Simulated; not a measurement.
# A run on Ni₃Ge that went wrong

The input below was meant for crystalline Ni₃Ge, with PBEsol, plane waves and PAW.

```yaml
crystal:
  lattice:
    - [3.5303341067, 0.0, 0.0]
    - [0.0, 3.5303341067, 0.0]
    - [0.0, 0.0, 3.5303341067]
  atoms:
    - { symbol: Ni, position: [0.5, 0.0, 0.5] }
    - { symbol: Ni, position: [0.0, 0.5, 0.5] }
    - { symbol: Ni, position: [0.5, 0.5, 0.0] }
    - { symbol: Ge, position: [0.0, 0.0, 0.0] }
basis:
  ecutwfc: 420
kpoints:
  mp_grid: { grid: [12, 12, 12] }
hamiltonian:
  xc: pbesol
scf:
  occupations: { method: gaussian, width: 0.1 }
  max_iter: 3
output:
  forces: true
  stress: true
  eigenvalues: true
```

Command:

```bash
dft run input.yaml --threads 1 --pin off --max-ram 2560MiB --backend cpu --events-out ev --progress --plain --runs-dir out
```

From the log (HF is the Harris–Foulkes energy, dr2 the density residual in eV):

```text
Pseudopotential: Ni, paw, valence charge 18, recommended cutoff 420 eV (normal)
Pseudopotential: Ge, paw, valence charge 14, recommended cutoff 420 eV (normal)
Crystal: 4 atoms, lattice volume = 43.999 Å³
Basis set: ecut = 420 eV, 847 PW (Γ), exchange–correlation on 48×48×48 points (8 copies of the dense FFT grid, shifted against one another)
Bands: 41, of which v1, the nominal top of the filled ones, is band 34 counted from 1 (33 counted from 0)
Symmetry: 48 space group operations
Space group: Pm-3m (ITA 221), of the structure as read, at distance tolerance 3.5e-5 Å
k-points: 84 of 1728
PAW frozen core: Ni, regenerated for the run's functional, and the local potential with it (the file was generated under x = pbe(κ = 0.804, μ = 0.2195), c = pbe(β = 0.0667))
PAW frozen core: Ge, regenerated for the run's functional, and the local potential with it (the file was generated under x = pbe(κ = 0.804, μ = 0.2195), c = pbe(β = 0.0667))
Initial density: superposition of atomic densities, corrected by the library's trained network
SCF iter   1: HF=-21669.811178 eV  Δρ=2.04e-2  dr2=9.46e-2
SCF iter   2: HF=-21669.794046 eV  Δρ=4.63e-3  dr2=5.31e-3
SCF iter   3: HF=-21669.792981 eV  Δρ=1.49e-3  dr2=7.22e-4
Error: did not converge after 3 iterations: dr2 = 7.22e-4 (threshold 1.00e-7), under the density mixer `msr1`, which `scf.mixing.algorithm: auto` chose by the deck's other keys (type `scf.mixing.algorithm: msr1` to keep it); raise `scf.max_iter`, which need not help a stalled SCF …
```

Task: Which fault does the input hold?
A. Spin-orbit coupling without non-collinear spin
B. Too few SCF iterations allowed
C. Fixed occupations on a metal
D. No empty bands beside a smearing
E. A total moment locked at a wrong value

Result: B. The limit came before the density residual met its threshold. The cure is a higher or no limit.

Mended input, as a difference:

```diff
 scf:
-  max_iter: 3
```

With the mended input the run converges and gives a pressure of -0.99 GPa, no gap.

The mended run took 21 s on 1 thread of Intel(R) Xeon(R) Processor @ 2.50GHz (Skylake/Cascade Lake) (shared host), peak memory 0.43 GiB.